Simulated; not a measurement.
# AgBr: how the settings move a relaxation

Aim: see which settings change the result for AgBr, by how much, and at what cost.

The COD entry's cell or inner coordinates are ideal or old and differ from later refinements, so a difference from it is no clean test against experiment.

Method: reference: DFT, PBEsol, PAW with the program's default frozen-core files, scalar-relativistic; relaxation of cell and atoms.

2 further runs of the same task are left out: 2 that didn't finish. Runs told in other sessions of the task aren't counted.

**What is known from experiment.**

The firmest quantities here are the spin-orbit separations in X-ray photoemission from powders, since a rigid shift of the energy scale leaves them unchanged. The Br 3d separation is about 1.1 eV in a hydrothermal powder with metallic silver at its surface [4] and about 1.2 eV in solvothermal microcrystals made from LiBr with PVP [3]. The latter also give an Ag 3d separation of 6.0 eV [3].

The absolute Br 3d₅/₂ and 3d₃/₂ binding energies differ more: 67.9 and 69.0 eV for the hydrothermal powder [4], against 66.8 and 68.0 eV for the microcrystals, referred to C 1s at 284.6 eV [3]. Charge referencing may account for much of the offset. On the same scale, the microcrystals give Ag 3d₅/₂ at 367.5 eV and 3d₃/₂ at 373.5 eV, assigned to Ag⁺ in AgBr or Ag₂O [3]. The spin-orbit labels printed in [3] are interchanged and are corrected here.

For the optical gap, an absorption edge near 470 nm in precipitated particles converts to 2.64 eV [2], close to the usual indirect gap of about 2.6 eV. Lattice vibrations lower this gap relative to a static-lattice calculation.

Two gap values are more doubtful. Diffuse reflectance of microcrystals made from KBr gives about 2.40 eV [3], which is low for AgBr. A Tauc plot of (Ahν)² for a precipitated powder gives 2.60 eV [1], but that form presumes direct transitions, which in AgBr begin far higher.

Sources

[1] "Hydrothermal and Co-Precipitation Combined with Photo-Reduced Preparation of Ag/AgBr/MgBi2O6 Composites for Visible Light Degradation Toward Organics" (2024, doi:10.3390/nano14231865)
[2] "Magnetically Separable Fe3O4/AgBr Hybrid Materials: Highly Efficient Photocatalytic Activity and Good Stability" (2015, doi:10.1186/s11671-015-0952-x)
[3] "Shape tailoring of AgBr microstructures: effect of the cations of different bromide sources and applied surfactants" (2021, doi:10.1039/d0ra09144h)
[4] "Photocatalytic degradation of 2,4-dichlorophenol using nanomaterials silver halide catalysts" (2024, doi:10.1007/s11356-024-31921-1)

The runs below aren't set against these values.

## (1) Starting point

The structure is cubic, space group Fm-3m (No. 225). The conventional cell has a = 5.740 Å, b = 5.740 Å, c = 5.740 Å, α = 90.00°, β = 90.00°, γ = 90.00°. Ag (site symmetry m-3m) is surrounded by 6 Br at 2.87 Å. Br (site symmetry m-3m) has 6 Ag at 2.87 Å in its first shell of neighbours.

Coordinates:

```xyz
2
Lattice="0.0000 2.8702 2.8702 2.8702 0.0000 2.8702 2.8702 2.8702 0.0000" Properties=species:S:1:pos:R:3 pbc="T T T"
Ag    0.0000    0.0000    0.0000
Br    2.8702    2.8702    2.8702
```

## (2) The reference run

input.yaml reads:

```yaml
crystal:
  lattice:
    - [0.0, 2.87015, 2.87015]
    - [2.87015, 0.0, 2.87015]
    - [2.87015, 2.87015, 0.0]
  atoms:
    - { symbol: Ag, position: [0.0, 0.0, 0.0] }
    - { symbol: Br, position: [0.5, 0.5, 0.5] }
kpoints:
  mp_grid: { grid: [10, 10, 10] }
scf:
  occupations: { method: fermi_dirac, width: 0.05 }
hamiltonian:
  xc: pbesol
  pseudopotentials: { kind: paw }
relax:
  f_tol: 0.002
  max_steps: 80
  cell: {}
output:
  forces: true
  stress: true
```

Run with:

```
dft run input.yaml --threads 1 --pin off --max-ram 3072MiB --backend cpu --events-out ev --progress --plain --runs-dir out
```

The main lines of its log:

```text
[...]
Basis set: ecut = 420 eV, 941 PW (Γ), exchange–correlation on 60×60×60 points (8 copies of the dense FFT grid, shifted against one another)
[...]
k-points: 47 of 1000
[...]
SCF iter   1: F=—  HF=-10259.246093 eV  |F-HF|=—  |Δ(HF+E_count)|=         —  Δρ=5.84e-3  dr2=1.63e-2  ethr=1.77e-3  ⟨swp⟩=5.2  Hψ=3854  notcnv=0
preconditioner: auto → none  [insulator: Δε(μ)=0.434 eV  Ē_g=10.445 eV  σ=0.050 eV  W_gap=0.93  n_scr=14 (ndim 8)  ℏωp=22.9 eV  f_vac=0.022  D(μ)=0.01/eV (n_scr^D=0)  ε∞_Penn≈5.8]
SCF iter   2: F=—  HF=-10259.243106 eV  |F-HF|=—  |Δ(HF+E_count)|=   2.99e-3  Δρ=2.32e-3  dr2=1.76e-3  ethr=6.26e-5  ⟨swp⟩=2.6  Hψ=1877  notcnv=0
[...]
relax step   1: F+E_penalty+E_count = -10259.24264235 eV  Δ(F+E_penalty+E_count) = +0.000e0 eV  max|allowed force component| = 1.026e-29 eV/Å  Δτ_max = 0.0000 Å  P = -1.658 GPa  Ω = 47.287 Å³  (6 SCF iters, dr2 threshold 1.00e-7 eV, accepted)
[...]
Basis set: ecut = 420 eV, 893 PW (Γ), exchange–correlation on 60×60×60 points (8 copies of the dense FFT grid, shifted against one another)
[...]
relax step   2: F+E_penalty+E_count = -10259.25104342 eV  Δ(F+E_penalty+E_count) = -8.401e-3 eV  max|allowed force component| = 7.560e-31 eV/Å  Δτ_max = 0.0000 Å  P = +0.508 GPa  Ω = 45.236 Å³  energy of the carried Pulay correction = +3.707e-4 eV  (5 SCF iter
[...]
relax step   3: F+E_penalty+E_count = -10259.25162899 eV  Δ(F+E_penalty+E_count) = -5.856e-4 eV  max|allowed force component| = 3.813e-30 eV/Å  Δτ_max = 0.0000 Å  P = -0.039 GPa  Ω = 45.701 Å³  energy of the carried Pulay correction = +2.853e-4 eV  (4 SCF iter
Basis set: ecut = 420 eV, 893 PW (Γ), exchange–correlation on 54×54×54 points (8 copies of the dense FFT grid, shifted against one another)
[...]
SCF iter   5: F=—  HF=-10259.251311 eV  |F-HF|=—  |Δ(HF+E_count)|=   4.46e-9  Δρ=1.53e-6  dr2=1.36e-10  ethr=1.11e-11  ⟨swp⟩=2.4  Hψ=1285  notcnv=0
SCF iter   6: F=-10259.251311 eV  HF=-10259.251311 eV  |F-HF|=5.46e-12  |Δ(HF+E_count)|=  4.09e-10  Δρ=1.63e-7  dr2=1.86e-12  ethr=1.00e-12  ⟨swp⟩=6.0  Hψ=3754  notcnv=0
[...]
relax step   4: F+E_penalty+E_count = -10259.25131142 eV  Δ(F+E_penalty+E_count) = +3.176e-4 eV  max|allowed force component| = 6.837e-30 eV/Å  Δτ_max = 0.0000 Å  P = -0.035 GPa  Ω = 45.701 Å³  stress off target by 3.46e-2 GPa  SCF on the basis re-selected at 
[...]
SCF converged after 6 iterations
Free energy (F): -10259.251311 eV
[...]
E sigma→0 (E₀):  -10259.251290 eV
[...]
Fermi energy:    8.998628 eV
[...]
  P = ⅓ Tr σ = -0.0346 GPa (-0.346 kbar)
--- Relaxed structure (3 steps of the walk, 3 accepted, 1 SCFs on fresh bases) ---
[...]
```

Wall time 5.6 s (1 thread of Intel Xeon Platinum 8488C (Sapphire Rapids), shared host); peak memory 0.41 GiB.

## (3) Changed: symmetry.detect false, mp_grid.grid [8, 8, 8], occupations.method tetrahedron, accuracy medium, width left out

input.yaml, as its differences from that of step 2:

```diff
@@ -8,6 +8,7 @@
     - { symbol: Br, position: [0.5, 0.5, 0.5] }
+  symmetry: { detect: false }
 kpoints:
-  mp_grid: { grid: [10, 10, 10] }
+  mp_grid: { grid: [8, 8, 8] }
 scf:
-  occupations: { method: fermi_dirac, width: 0.05 }
+  occupations: { method: tetrahedron }
 hamiltonian:
@@ -22 +23,2 @@
   stress: true
+accuracy: medium
```

Run with:

```
dft run input.yaml --threads 1 --pin off --max-ram 3072MiB --backend cpu --events-out ev --progress --plain --runs-dir out
```

Output (excerpt; [...] marks lines left out):

```text
Warning: relax: with tetrahedron occupations the Hellmann–Feynman forces and the energy need not agree along the walk (scf.occupations.method in the input reference, under Limitations); prefer a smearing scheme for the relaxation and re-run the relaxed geometry with tetrahedron [...]
Warning: output.forces, output.stress, relax.cell or npt_langevin: where a Kohn–Sham band that disperses or a degenerate level is filled in part under the method tetrahedron, the forces or the stress that this run publishes need not agree with its energy (scf.occupations.method in the [...]
the start keeps a symmetry that the run doesn't impose, so 2 atoms are moved at random by 1.00e-2 Å, to let the relaxation leave a saddle point. relax.escape_saddle: false keeps them in place
[...]
Pseudopotentials: kind: paw
Pseudopotential: Ag, paw, valence charge 19, recommended cutoff 420 eV (normal), Ag.paw
Pseudopotential: Br, paw, valence charge 7, recommended cutoff 420 eV (normal), Br.paw
Functional definition: PBEsol
[...]
Crystal: 2 atoms, lattice volume = 47.287 Å³
Basis set: ecut = 420 eV, 941 PW (Γ), exchange–correlation on 60×60×60 points (8 copies of the dense FFT grid, shifted against one another)
Bands: 17, of which v1, the nominal top of the filled ones, is band 13 counted from 1 (12 counted from 0)
Symmetry: 1 space group operations
k-points: 260 of 512 (time reversal used)
[...]
SCF iter   1: F=—  HF=-10259.245727 eV  |F-HF|=—  |Δ(HF+E_count)|=         —  Δρ=5.83e-3  dr2=1.62e-2  ethr=1.77e-3  ⟨swp⟩=5.1  Hψ=22098  notcnv=0
[...]
relax step   1: F+E_penalty+E_count = -10259.24232635 eV  Δ(F+E_penalty+E_count) = +0.000e0 eV  max|allowed force component| = 1.709e-2 eV/Å  Δτ_max = 0.0000 Å  P = -1.650 GPa  Ω = 47.287 Å³  (8 SCF iters, accepted)
[...]
WARN: the relaxation ended near the 48 symmetry operations of its rattled start. A stable structure does so, and so can a saddle point along a move or strain that wasn't checked. `relax.random_displacement` or `relax.escape_saddle: true` tries the moves, and a distorted `crystal.lattice` a strain
SCF converged after 6 iterations
Stability not checked: this state was not tested for a lower state beside it, because cold or Methfessel-Paxton smearing, or corrected tetrahedra, fill the levels in a way that the test cannot read (fill_not_monotonic; see scf.lower_state_search)
Free energy (F): -10259.251162 eV
[...]
E sigma→0 (E₀):  -10259.251162 eV
Fermi energy:    8.680878 eV
[...]
--- Forces (eV/Å), atoms counted from 1 ---
  atom   1  Ag     0.00001574     0.00030873     0.00010497
  atom   2  Br    -0.00001574    -0.00030873    -0.00010497
[...]
--- Stress (GPa, compression-positive) ---
        0.004672       0.000017       0.000006
        0.000017       0.005108       0.000116
        0.000006       0.000116       0.004722
  P = ⅓ Tr σ = 0.0048 GPa (0.048 kbar)
--- Band table (eV; the first three rows and the last of 260) ---
  k-point 0: bands = ["-81.4870", "-45.0395", "-45.0395", "-45.0395", "-6.6696", "5.7029", "5.7029", "5.7034", "5.7034", "5.7035", "6.6031", "6.6031", "6.6032", "9.1791", "18.4934", "18.4935", "18.4936"]
[...]
--- Relaxed structure (5 steps of the walk, 5 accepted, 1 SCFs on fresh bases) ---
  F+E_penalty+E_count = -10259.25116161 eV   max|allowed force component| = 3.087e-4 eV/Å   (the final SCF, on the basis selected at the relaxed cell)
  cell:  # Å, volume = 45.6684 Å³
    - [-4.908963526615104e-6, 2.836972538665309, 2.837001197970824]
    - [2.8370280046158824, -2.8040233984063074e-5, 2.837024329241282]
    - [2.8370255959625346, 2.836993261282419, -2.5631580636081203e-5]
  atoms:
    - { symbol: Ag, position: [-0.00015360727128422904, 0.0005261821027903955, -4.606583770527193e-5] }
    - { symbol: Br, position: [0.49990166301756833, 0.5005000774842556, 0.49998441231879276] }
```

It took 72 s on 1 thread of Intel Xeon Platinum 8488C (Sapphire Rapids), shared host; peak memory 0.58 GiB.

Changing the use of symmetry, k-point mesh, smearing and accuracy level leaves the energy as it was (+0.1 meV/atom). Cost: 40 SCF cycles against 21, 72 s against 5.6 s.

## (4) Comparison

| run | ending | energy change | pressure (GPa) | gap (eV) | force (eV/Å) | cycles | time |
| --- | --- | --- | --- | --- | --- | --- | --- |
| reference | converged | 0 | 0.0 | 0.50 | 0.00 | 21 | 5.6 s |
| 1: symmetry.detect false, mp_grid.grid [8, 8, 8], occupations.method tetrahedron, accuracy medium, width left out | converged | +0.1 meV/atom (σ→0) | 0.0 | 0.50 | 0.00 | 40 | 72 s |

What this shows: Changing the use of symmetry, k-point mesh, smearing and accuracy level hardly moves the energy: +0.1 meV/atom. Cost: 40 SCF cycles against 21, 72 s against 5.6 s.

These are semilocal Kohn-Sham gaps, which aren't the measured quantity. Such gaps usually fall short of the measured ones.
